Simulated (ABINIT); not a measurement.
# TaF3 (Pm-3m) in ABINIT: equation of state

How stiff is TaF3 in PBE, and what volume does it want? The cell is scaled to several volumes.

Everything below comes from runs of ABINIT 10.8.3 (patched build). Logs are shortened: lines on timing, memory, paths and dates and some standing lists are left out, and cuts for length are marked. The log counts tension as positive stress, the text compression.

## Step 1: The structure

The structure is cubic, space group Pm-3m (No. 221). Conventional cell: a = 3.901 Å, b = 3.901 Å, c = 3.901 Å, α = 90.00°, β = 90.00°, γ = 90.00°. Ta (site symmetry m-3m) is surrounded by 6 F at 1.95 Å. F (site symmetry 4/mmm) is surrounded by 2 Ta at 1.95 Å.

## Step 2: Equation of state, PBE

Input file run.abi:

```
# Datasets: one volume each
ndtset 7
getwfk -1
scalecart1 3*0.9795861087
scalecart2 3*0.9864848297
scalecart3 3*0.9932883884
scalecart4 3*1.0000000000
scalecart5 3*1.0066227096
scalecart6 3*1.0131594038
scalecart7 3*1.0196128224

# Pseudopotentials
pp_dirpath "./"
pseudos "Ta.GGA_PBE-JTH.xml, F.GGA_PBE-JTH.xml"

# Structure
acell 3*1.0 Angstrom
rprim
     3.9012000000     0.0000000000     0.0000000000
     0.0000000000     3.9012000000     0.0000000000
     0.0000000000     0.0000000000     3.9012000000
ntypat 2
znucl 73 9
natom 4
typat 1 2 2 2
xred
     0.0000000000     0.0000000000     0.0000000000
     0.0000000000     0.0000000000     0.5000000000
     0.0000000000     0.5000000000     0.0000000000
     0.5000000000     0.0000000000     0.0000000000

# Plane-wave basis
ecut 23.0
pawecutdg 45.0
pawxcdev 0
pawovlp 30

# k points
kptopt 1
ngkpt 7 7 7
nshiftk 1
shiftk 0.0 0.0 0.0

# Exchange and correlation
ixc 11

# Bands and occupations
nband 21
occopt 3
tsmear 0.05 eV

# SCF cycle
nstep 100
tolvrs 1.0e-9

# Output
iomode 3
prtwf 1
prtden 0
prteig 0
prtebands 0
enunit 1
```

Potentials or basis: JTH PAW PBE v2.0.

Command:

```console
$ abinit run.abi > log 2>&1
```

run.abo:

```text
.Version 10.8.3 of ABINIT
 DATASET    1 : space group Pm -3 m (#221); Bravais cP (primitive cubic)
================================================================================
 Values of the parameters that define the memory need for DATASET  1.
     intxc =       0    ionmov =       0      iscf =      17    lmnmax =      18
     lnmax =       6     mgfft =      32  mpssoang =       3    mqgrid =    3001
     natom =       4  nloc_mem =       2    nspden =       1   nspinor =       1
    nsppol =       1      nsym =      48    n1xccc =       1    ntypat =       2
    occopt =       3   xclevel =       2
       mpw =        1999          nfft =       32768          nkpt =          20
 PAW method is used; the additional fine FFT grid is defined by:
   mgfftf=        45    nfftf =     91125
================================================================================
================================================================================
[... 71 lines left out ...]
 DATASET    7 : space group Pm -3 m (#221); Bravais cP (primitive cubic)
================================================================================
 Values of the parameters that define the memory need for DATASET  7.
     intxc =       0    ionmov =       0      iscf =      17    lmnmax =      18
     lnmax =       6     mgfft =      36  mpssoang =       3    mqgrid =    3001
     natom =       4  nloc_mem =       2    nspden =       1   nspinor =       1
    nsppol =       1      nsym =      48    n1xccc =       1    ntypat =       2
    occopt =       3   xclevel =       2
       mpw =        2260          nfft =       46656          nkpt =          20
 PAW method is used; the additional fine FFT grid is defined by:
   mgfftf=        48    nfftf =    110592
================================================================================
================================================================================

--------------------------------------------------------------------------------
------------- Echo of variables that govern the present computation ------------
--------------------------------------------------------------------------------
 -outvars: echo values of preprocessed input variables --------
            acell      1.8897261259E+00  1.8897261259E+00  1.8897261259E+00 Bohr
              amu      1.80947900E+02  1.89984032E+01
             ecut      2.30000000E+01 Hartree
           enunit           1
           getwfk          -1
              ixc          11
           jdtset        1    2    3    4    5    6    7
         kptrlatt        7    0    0      0    7    0      0    0    7
          kptrlen1     5.05519300E+01
          kptrlen2     5.09079412E+01
          kptrlen3     5.12590416E+01
          kptrlen4     5.16053969E+01
          kptrlen5     5.19471645E+01
          kptrlen6     5.22844932E+01
          kptrlen7     5.26175244E+01
            natom           4
            nband          21
           ndtset           7
            ngfft1         32      32      32
            ngfft2         32      32      32
            ngfft3         32      32      32
            ngfft4         32      32      32
            ngfft5         36      36      36
            ngfft6         36      36      36
            ngfft7         36      36      36
          ngfftdg1         45      45      45
          ngfftdg2         45      45      45
          ngfftdg3         48      48      48
          ngfftdg4         48      48      48
          ngfftdg5         48      48      48
          ngfftdg6         48      48      48
          ngfftdg7         48      48      48
             nkpt          20
            nstep         100
             nsym          48
           ntypat           2
           occopt           3
        pawecutdg      4.50000000E+01 Hartree
          pawovlp      3.0000000000E+01
         pawxcdev           0
           prtden           0
        prtebands           0
           prteig           0
            rprim1     3.8215613273E+00  0.0000000000E+00  0.0000000000E+00
                       0.0000000000E+00  3.8215613273E+00  0.0000000000E+00
                       0.0000000000E+00  0.0000000000E+00  3.8215613273E+00
            rprim2     3.8484746176E+00  0.0000000000E+00  0.0000000000E+00
                       0.0000000000E+00  3.8484746176E+00  0.0000000000E+00
                       0.0000000000E+00  0.0000000000E+00  3.8484746176E+00
            rprim3     3.8750166608E+00  0.0000000000E+00  0.0000000000E+00
                       0.0000000000E+00  3.8750166608E+00  0.0000000000E+00
[... 21 lines left out ...]
                       1.9107806636E+00  0.0000000000E+00  0.0000000000E+00
           xangst2     0.0000000000E+00  0.0000000000E+00  0.0000000000E+00
                       0.0000000000E+00  0.0000000000E+00  1.9242373088E+00
                       0.0000000000E+00  1.9242373088E+00  0.0000000000E+00
                       1.9242373088E+00  0.0000000000E+00  0.0000000000E+00
           xangst3     0.0000000000E+00  0.0000000000E+00  0.0000000000E+00
                       0.0000000000E+00  0.0000000000E+00  1.9375083304E+00
                       0.0000000000E+00  1.9375083304E+00  0.0000000000E+00
                       1.9375083304E+00  0.0000000000E+00  0.0000000000E+00
           xangst4     0.0000000000E+00  0.0000000000E+00  0.0000000000E+00
                       0.0000000000E+00  0.0000000000E+00  1.9506000000E+00
                       0.0000000000E+00  1.9506000000E+00  0.0000000000E+00
                       1.9506000000E+00  0.0000000000E+00  0.0000000000E+00
           xangst5     0.0000000000E+00  0.0000000000E+00  0.0000000000E+00
[... 24 lines left out ...]
                       0.0000000000E+00  0.0000000000E+00  3.6860997812E+00
                       0.0000000000E+00  3.6860997812E+00  0.0000000000E+00
                       3.6860997812E+00  0.0000000000E+00  0.0000000000E+00
            xcart5     0.0000000000E+00  0.0000000000E+00  0.0000000000E+00
                       0.0000000000E+00  0.0000000000E+00  3.7105117496E+00
                       0.0000000000E+00  3.7105117496E+00  0.0000000000E+00
                       3.7105117496E+00  0.0000000000E+00  0.0000000000E+00
            xcart6     0.0000000000E+00  0.0000000000E+00  0.0000000000E+00
                       0.0000000000E+00  0.0000000000E+00  3.7346066567E+00
                       0.0000000000E+00  3.7346066567E+00  0.0000000000E+00
                       3.7346066567E+00  0.0000000000E+00  0.0000000000E+00
            xcart7     0.0000000000E+00  0.0000000000E+00  0.0000000000E+00
                       0.0000000000E+00  0.0000000000E+00  3.7583946016E+00
                       0.0000000000E+00  3.7583946016E+00  0.0000000000E+00
                       3.7583946016E+00  0.0000000000E+00  0.0000000000E+00
             xred      0.0000000000E+00  0.0000000000E+00  0.0000000000E+00
                       0.0000000000E+00  0.0000000000E+00  5.0000000000E-01
                       0.0000000000E+00  5.0000000000E-01  0.0000000000E+00
                       5.0000000000E-01  0.0000000000E+00  0.0000000000E+00
            znucl       73.00000    9.00000

================================================================================

 chkinp: Checking input parameters for consistency, jdtset=   1.

 chkinp: Checking input parameters for consistency, jdtset=   2.
[... 40 lines left out ...]
 getcut: wavevector=  0.0000  0.0000  0.0000  ngfft=  45  45  45
         ecut(hartree)=     45.000   => boxcut(ratio)=   2.01763

--- Pseudopotential description ------------------------------------------------
- pspini: atom type   1  psp file is ./Ta.GGA_PBE-JTH.xml
 Pseudopotential format is: paw10
 basis_size (lnmax)=  6 (lmn_size= 18), orbitals=   0   0   1   1   2   2
 Spheres core radius: rc_sph= 2.41973345
 Shapefunction is SIN type: shapef(r)=[sin(pi*r/rshp)/(pi*r/rshp)]**2
 Radius for shape functions =  2.11065461
 Compensation charge density is not taken into account in XC energy/potential

- pspini: atom type   2  psp file is ./F.GGA_PBE-JTH.xml
 Pseudopotential format is: paw10
 basis_size (lnmax)=  4 (lmn_size=  8), orbitals=   0   0   1   1
 Spheres core radius: rc_sph= 1.40288605
 Shapefunction is SIN type: shapef(r)=[sin(pi*r/rshp)/(pi*r/rshp)]**2
 Radius for shape functions =  1.20455331
 Compensation charge density is not taken into account in XC energy/potential

   3.19785542E+03                                ecore*ucvol(ha*bohr**3)
--------------------------------------------------------------------------------

================================================================================

--- !BeginCycle
iteration_state: {dtset: 1, }
solver: {iscf: 17, nstep: 100, nline: 4, wfoptalg: 10, }
tolerances: {tolvrs: 1.00E-09, }
...
[... 1365 lines left out ...]
-Cartesian components of stress tensor (GPa)         [Pressure=  1.4047E+01 GPa]
- sigma(1 1)= -1.40473868E+01  sigma(3 2)=  0.00000000E+00
- sigma(2 2)= -1.40473868E+01  sigma(3 1)=  0.00000000E+00
- sigma(3 3)= -1.40473868E+01  sigma(2 1)=  0.00000000E+00

== END DATASET(S) ==============================================================
================================================================================

 -outvars: echo values of variables after computation  --------
            acell      1.8897261259E+00  1.8897261259E+00  1.8897261259E+00 Bohr
           etotal1    -1.3218981154E+02
           etotal2    -1.3220006425E+02
           etotal3    -1.3220891633E+02
           etotal4    -1.3221646838E+02
           etotal5    -1.3222284427E+02
           etotal6    -1.3222817171E+02
           etotal7    -1.3223253979E+02
            fcart1    -0.0000000000E+00 -0.0000000000E+00 -0.0000000000E+00
                      -0.0000000000E+00 -0.0000000000E+00 -0.0000000000E+00
                      -0.0000000000E+00 -0.0000000000E+00 -0.0000000000E+00
                      -0.0000000000E+00 -0.0000000000E+00 -0.0000000000E+00
            fcart2    -0.0000000000E+00 -0.0000000000E+00 -0.0000000000E+00
                      -0.0000000000E+00 -0.0000000000E+00 -0.0000000000E+00
                      -0.0000000000E+00 -0.0000000000E+00 -0.0000000000E+00
                      -0.0000000000E+00 -0.0000000000E+00 -0.0000000000E+00
            fcart3    -0.0000000000E+00 -0.0000000000E+00 -0.0000000000E+00
                      -0.0000000000E+00 -0.0000000000E+00 -0.0000000000E+00
[... 66 lines left out ...]
                       0.0000000000E+00  0.0000000000E+00  1.9506000000E+00
                       0.0000000000E+00  1.9506000000E+00  0.0000000000E+00
                       1.9506000000E+00  0.0000000000E+00  0.0000000000E+00
           xangst5     0.0000000000E+00  0.0000000000E+00  0.0000000000E+00
                       0.0000000000E+00  0.0000000000E+00  1.9635182573E+00
                       0.0000000000E+00  1.9635182573E+00  0.0000000000E+00
                       1.9635182573E+00  0.0000000000E+00  0.0000000000E+00
           xangst6     0.0000000000E+00  0.0000000000E+00  0.0000000000E+00
                       0.0000000000E+00  0.0000000000E+00  1.9762687331E+00
                       0.0000000000E+00  1.9762687331E+00  0.0000000000E+00
                       1.9762687331E+00  0.0000000000E+00  0.0000000000E+00
           xangst7     0.0000000000E+00  0.0000000000E+00  0.0000000000E+00
                       0.0000000000E+00  0.0000000000E+00  1.9888567714E+00
                       0.0000000000E+00  1.9888567714E+00  0.0000000000E+00
                       1.9888567714E+00  0.0000000000E+00  0.0000000000E+00
             xred      0.0000000000E+00  0.0000000000E+00  0.0000000000E+00
                       0.0000000000E+00  0.0000000000E+00  5.0000000000E-01
                       0.0000000000E+00  5.0000000000E-01  0.0000000000E+00
                       5.0000000000E-01  0.0000000000E+00  0.0000000000E+00
 Calculation completed.
```

It took 3 min on 1 thread of Arm Neoverse V2, shared host; peak memory 0.17 GiB.

What came out:

```yaml
Equilibrium_volume: outside the volumes run
```

Energy against volume, from the lowest point:
```csv
volume (Å³/atom),energy (meV/atom)
13.953,290.67
14.250,220.93
14.547,160.71
14.843,109.33
15.140,65.96
15.437,29.72
15.734,0.00
```

Caveat: the atomic spheres overlap.
